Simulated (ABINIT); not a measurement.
Runs of ABINIT 10.8.3 (patched build) on NbC (Niobocarbide). It takes space group Fm-3m (No. 225, cubic). Conventional cell: a = 4.469 Å, b = 4.469 Å, c = 4.469 Å, α = 90.00°, β = 90.00°, γ = 90.00°. Nb (site symmetry m-3m) has 6 C at 2.23 Å as nearest neighbours. C (site symmetry m-3m) has 6 Nb at 2.23 Å as nearest neighbours. 

| potentials or basis | cutoff (eV) | fine-grid cutoff | gap on the mesh (eV) | pressure (GPa) |
| --- | --- | --- | --- | --- |
| SG15 NC PBE v1.2 | 1333 | - | none | (b) |
| unnamed-code NC r2SCAN | 1442 | - | none | 2.6 |
| unnamed-code PAW PBE default generated set, frozen core | 490 | 979.61 eV | none | (a) |
| PseudoDojo NC SR PBE v0.4.1 standard | 1333 | - | none | 1.2 |
| JTH PAW PBE v2.0 | 626 | 1224.51 eV | none | 3.5 |

Alike in all rows: task band structure; level r2SCAN; no spin polarisation; cell as given; k mesh 10 × 10 × 10; smearing fermi-dirac 0.05 eV.

Q: Estimate the missing entries.

A: (a) 2.4; (b) 2.2.

Caveats: the potentials were made for another functional, which shifts forces and pressure (some runs); the PAW data sets were made with another functional, which shifts forces and pressure a little (some runs); the atomic spheres overlap (some runs); a meta-GGA on potentials with a model core is unreliable (some runs).

A k mesh can miss the band edges, and the runs leave out spin-orbit coupling on Nb.

A gap of «none» marks a metal or a gap under the smearing width.

Timing: 5 timed runs behind this (r2SCAN band structure; inputs of 2 atoms) took 52 s to 7.6 min of wall time each (median 2.4 min), on 4 MPI ranks of Intel Xeon Platinum 8259CL (Skylake/Cascade Lake). Launch command: `mpirun --bind-to none -np 4 abinit run.abi > log 2>&1`. The hosts were shared with other jobs, which can slow a run.
